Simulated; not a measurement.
Start of a relaxation, SiH put at a hollow C-Si-C site (SiC, F-43m (No. 216), (1 1 0) face):

```
CELL_PARAMETERS angstrom
6.19387 0.00000 0.00000
0.00000 8.75946 0.00000
0.00000 0.00000 26.62387
ATOMIC_POSITIONS crystal
Si 0.25000 0.75000 0.31926
Si 0.25000 0.25000 0.31926
Si 0.75000 0.75000 0.31926
Si 0.75000 0.25000 0.31926
C 0.50000 0.12500 0.31926
C 0.50000 0.62500 0.31926
C 0.00000 0.12500 0.31926
C 0.00000 0.62500 0.31926
Si 0.50000 0.50000 0.37742
Si 0.50000 0.00000 0.37742
Si 0.00000 0.50000 0.37742
Si 0.00000 0.00000 0.37742
C 0.75000 0.87500 0.37742
C 0.75000 0.37500 0.37742
C 0.25000 0.87500 0.37742
C 0.25000 0.37500 0.37742
Si 0.75000 0.24576 0.43491
Si 0.75000 0.74576 0.43491
Si 0.25000 0.24576 0.43491
Si 0.25000 0.74576 0.43491
C 0.00000 0.62188 0.43606
C 0.00000 0.12188 0.43606
C 0.50000 0.62188 0.43606
C 0.50000 0.12188 0.43606
Si 0.00000 0.99827 0.49586
Si 0.00000 0.49827 0.49586
Si 0.50000 0.99827 0.49586
Si 0.50000 0.49827 0.49586
C 0.25000 0.37586 0.49410
C 0.25000 0.87586 0.49410
C 0.75000 0.37586 0.49410
C 0.75000 0.87586 0.49410
Si 0.25000 0.72283 0.54243
Si 0.25000 0.22283 0.54243
Si 0.75000 0.72283 0.54243
Si 0.75000 0.22283 0.54243
C 0.50000 0.12593 0.55196
C 0.50000 0.62593 0.55196
C 0.00000 0.12593 0.55196
C 0.00000 0.62593 0.55196
Si 0.25000 0.49156 0.57675
H 0.26074 0.43499 0.63046
```

Computed with an electronic-structure code, DFT PBE, scalar-relativistic, plane waves, PAW. Settings: cutoff 420 eV, Γ-centred mesh 5×3×1 on the computed 42-atom cell, Gaussian smearing of 0.05 eV; collinear spin. The cell repeats along c with a dipole correction in the vacuum.

Atoms 1, 2, 3, 4, 5, 6, 7, 8, 9, 10, 11, 12, 13, 14, 15, 16 (counted from 1) are held. The cell is fixed. Force threshold 0.03 eV/Å.

```csv
step,E − E_final (eV),largest force (eV/Å)
1,3.421,5.324
2,1.535,2.844
3,0.415,0.764
4,0.166,0.499
5,0.054,0.270
6,0.008,0.198
7,0.001,0.072
8,0.001,0.078
9,0.000,0.019
```

(1) What is the final structure?

The end is the local minimum or symmetric point that this start leads to. The slab is only 6.2 Å thick, so the energy isn't converged with thickness.

## Answers

(1)
```xyz
42
Lattice="6.1939 0.0000 0.0000 0.0000 8.7595 0.0000 0.0000 0.0000 26.6239" Properties=species:S:1:pos:R:3 pbc="T T T"
Si    1.5485    6.5696    8.5000
Si    1.5485    2.1899    8.5000
Si    4.6454    6.5696    8.5000
Si    4.6454    2.1899    8.5000
C     3.0969    1.0949    8.5000
C     3.0969    5.4747    8.5000
C     0.0000    1.0949    8.5000
C     0.0000    5.4747    8.5000
Si    3.0969    4.3797   10.0485
Si    3.0969    0.0000   10.0485
Si    0.0000    4.3797   10.0485
Si    0.0000    0.0000   10.0485
C     4.6454    7.6645   10.0485
C     4.6454    3.2848   10.0485
C     1.5485    7.6645   10.0485
C     1.5485    3.2848   10.0485
Si    4.6454    2.1470   11.5808
Si    4.6454    6.5601   11.6064
Si    1.5485    2.1305   11.5796
Si    1.5485    6.5511   11.5512
C    -0.0034    5.4795   11.6140
C    -0.0138    1.0527   11.6239
C     3.1003    5.4794   11.6140
C     3.1107    1.0527   11.6239
Si   -0.0176    0.0152   13.2468
Si    0.0191    4.3509   13.1088
Si    3.1145    0.0152   13.2468
Si    3.0778    4.3509   13.1088
C     1.5484    3.2753   13.0789
C     1.5485    7.7252   13.0887
C     4.6454    3.3092   13.1820
C     4.6454    7.5845   13.2576
Si    1.5485    6.4850   14.3725
Si    1.5484    2.1691   14.6651
Si    4.6454    6.3051   14.7007
Si    4.6454    1.9331   14.4824
C     3.0724    1.1400   14.7126
C     2.9612    5.4036   14.7846
C     0.0245    1.1399   14.7126
C     0.1357    5.4035   14.7845
Si    1.5483    4.3454   15.7744
H     1.5481    4.7276   17.2236
```

Cost: 1 run of about 38 core-minutes, on AMD EPYC 9R45 (Zen 5) (shared hosts).